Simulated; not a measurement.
VS2:

```
V S
1.0
     3.26967    0.00000    0.00000
    -1.63483    2.83161    0.00000
     0.00000    0.00000    5.93307
V S
1 2
Cartesian
  0.0000 0.0000 0.0000
  0.0000 1.8877 1.4202
  1.6348 0.9439 4.5128
```

The cell is a database's computed one.

```yaml
Program: an electronic-structure code
Task: relaxation of cell and atoms
Functional: PBE
Dispersion: D4
Potentials_or_basis: built-in PAW
Cutoff: "420 eV (not typed: the program's choice for these potentials)"
k_mesh: 9 × 9 × 5
Occupations: fermi-dirac, width 0.05 eV
Spin: collinear spin, ferromagnetic start
Starting_moments: "[2.0, 0.0, 0.0] μB"
```

At the start: volume 18.31 Å³/atom.

Q: Where does the relaxation end?

A: It ends after 6 steps and the volume is 16.34 Å³/atom (-10.8 %); space group P-3m1 (No. 164, to 0.05 Å); moment 0.00 μB per cell.

Step by step:
| step | energy change (eV) | largest force (eV/Å) | volume (Å³) |
| --- | --- | --- | --- |
| 1 | 0.0000 | 0.1492 | 54.93 |
| 2 | -0.0557 | 0.6409 | 47.91 |
| 3 | -0.0865 | 0.1465 | 49.64 |
| 4 | -0.0889 | 0.0068 | 49.10 |
| 5 | -0.0889 | 0.0013 | 49.02 |
| 6 | -0.0880 | 0.0009 | 49.02 |

Final structure:
```xyz
3
Lattice="3.1509 0.0000 0.0000 -1.5754 2.7287 0.0000 0.0000 0.0000 5.7009" Properties=species:S:1:pos:R:3 pbc="T T T"
V     0.0000    0.0000    0.0000
S     0.0000    1.8191    1.4652
S     1.5754    0.9096    4.2357
```

Caveat: the plane-wave basis is chosen anew once the cell has moved, so the energies of steps on either side of that aren't comparable; the starting moments weren't kept.

The PBE+D4 cell relaxation behind this (3 atoms in its input) needed 18 s (wall time) on 2 threads of Intel Xeon Platinum 8488C (Sapphire Rapids), with a peak memory of 0.46 GiB. The command was `dft run input.yaml --threads 2 --pin off --max-ram 5632MiB --backend cpu --events-out ev --progress --plain --runs-dir out`. The host was shared, so the time is rough. The program was a development build.
